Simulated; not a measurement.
**CuO (Tenorite): the effect of functional**

The system is CuO (Tenorite).

```
CELL_PARAMETERS angstrom
2.37550 -1.73595 0.00000
2.37550 1.73595 0.00000
-0.87188 0.00000 5.12602
ATOMIC_POSITIONS crystal
Cu 0.49680 0.00320 0.50000
Cu 0.00320 0.49680 0.00000
O 0.40560 0.57140 0.75370
O 0.57140 0.40560 0.25370
```

The cell isn't the ideal one: volume scaled by 1.04.

Alike in all runs:

| Item | Value |
| --- | --- |
| Program | unnamed code |
| Task | single point |
| Potentials or basis | all-electron LAPW, scalar-relativistic |
| Basis error allowed | 0.002 eV/atom |
| k mesh | 10 × 10 × 5 |
| Occupations | fermi-dirac, width 0.05 eV |
| Spin | no spin polarisation |

```tsv
functional	cutoff	pressure (GPa)	largest force (eV/Å)
LDA	414 eV (chosen from the basis error)	-15.2	0.80
PBEsol	415 eV (chosen from the basis error)	?	?
r2SCAN	415 eV (chosen from the basis error)	-7.8	0.72
```

Task: What does the run with functional PBEsol give?

Result: Pressure -8.9 GPa; largest force 0.75 eV/Å.

Caveats: the run has no spin polarisation.

Wall times with 4 atoms in the input: PBEsol single point, 1.8 min; LDA single point, 1.8 min; r2SCAN single point, 1.9 min. They ran on 2 threads of AMD EPYC 7R43 (Zen 3). This isn't a like-for-like benchmark. The hosts were shared with other jobs. The program was a development build.
